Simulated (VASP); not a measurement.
Write the native input for VASP 6.6.1 that does the following.

| Quantity | Value |
| --- | --- |
| Task | single point |
| Functional | PBE |
| Potentials or basis | VASP PAW PBE potentials, release 64 (Sn, S) |
| Cutoff | 500 eV |
| k mesh | 8 × 8 × 8 |
| Occupations | gaussian, width 0.02 eV |
| Spin | no spin polarisation |
| Further INCAR settings | ALGO = Normal; EDIFF = 1e-06 |

The structure of SnS lies in POSCAR:

```
SnS
1.0
    0.0000000000      2.9000000000      2.9000000000
    2.9000000000      0.0000000000      2.9000000000
    2.9000000000      2.9000000000      0.0000000000
Sn S
1 1
Cartesian
    2.9000000000      2.9000000000      2.9000000000
    0.0000000000      0.0000000000      0.0000000000
```

Measurements of this composition are mostly on another form, of space group No. 62.

One way to write it, as run:

INCAR

```
  ALGO = Normal
  EDIFF = 1E-6
  ENCUT = 500
  GGA = PE
  ISIF = 2
  ISMEAR = 0
  LASPH = T
  LCHARG = T
  LELF = T
  LREAL = F
  LVHAR = T
  LWAVE = F
  NELM = 80
  PREC = Accurate
  SIGMA = 0.02
```

KPOINTS

```
k-points
0
Gamma
  8 8 8
```

Potentials or basis: VASP PAW PBE potentials, release 64 (Sn, S).

Run with:

```bash
$ cat potpaw_PBE.64/Sn/POTCAR potpaw_PBE.64/S/POTCAR > POTCAR
$ mpirun -np 1 vasp_std > vasp.out
```

Results of the run:

The pressure is 1.0 GPa and the band gap on the k mesh is 0.63 eV, direct.

Caveat: spin-orbit coupling is left out, which moves the levels of the heavy elements.

Wall time 7.2 s on 1 thread of AMD EPYC 9R45 (Zen 5) (shared host), peak memory 0.14 GiB.
